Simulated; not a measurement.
# InRhO3: Coordination and O-17 quadrupole coupling

Cell: a Materials Project structure (computed, not necessarily an observed phase), taken as it stands.

```cif
data_InRhO3
_symmetry_space_group_name_H-M 'Pnma'
_symmetry_Int_Tables_number 62
_cell_length_a 5.4988
_cell_length_b 7.8663
_cell_length_c 5.3407
_cell_angle_alpha 90.000
_cell_angle_beta 90.000
_cell_angle_gamma 90.000
loop_
_atom_site_label
_atom_site_type_symbol
_atom_site_symmetry_multiplicity
_atom_site_Wyckoff_symbol
_atom_site_fract_x
_atom_site_fract_y
_atom_site_fract_z
In In 4 c 0.5623 0.2500 0.5249
Rh Rh 4 b 0.5000 0.0000 0.0000
O9 O 4 c 0.9301 0.2500 0.3638
O13 O 8 d 0.8002 0.0783 0.8030
```

One atom of each set is listed.

All values are calculated (DFT, PBE, plane waves and PAW, scalar-relativistic, 420 eV cutoff, Γ-centred 4×3×4 k-points, Fermi–Dirac smearing 0.02 eV), not measured.

Q(O-17) = -25.58 mb.

Question: Rank these O sites by |C_Q|, smallest first.
A. O9: 2 Rh at 2.13 Å, 2 In at 2.20 Å; also 1 In at 3.35 Å
B. O13: 2 Rh at 2.05 Å, 2 In at 2.18–2.40 Å; also 1 In at 2.94 Å

Answer: A (3.80 MHz, η = 0.79), B (4.46 MHz, η = 0.96).

Without spin–orbit coupling (the program notes it for In and Rh) the gradients can shift by some per cent, and by up to a factor of two, as the program warns. With a gap of 0.3 eV on this mesh, the gradients can still move by some per cent as the k-mesh gets denser.

The run behind this (20 atoms in its input) took 46 s on one thread of Arm Neoverse V2. Command: `dft run input.yaml --threads 1 --pin off --max-ram 2560MiB --backend cpu --events-out ev --progress --plain --runs-dir out`. The host was shared, so the time is rough. The program was a development build.
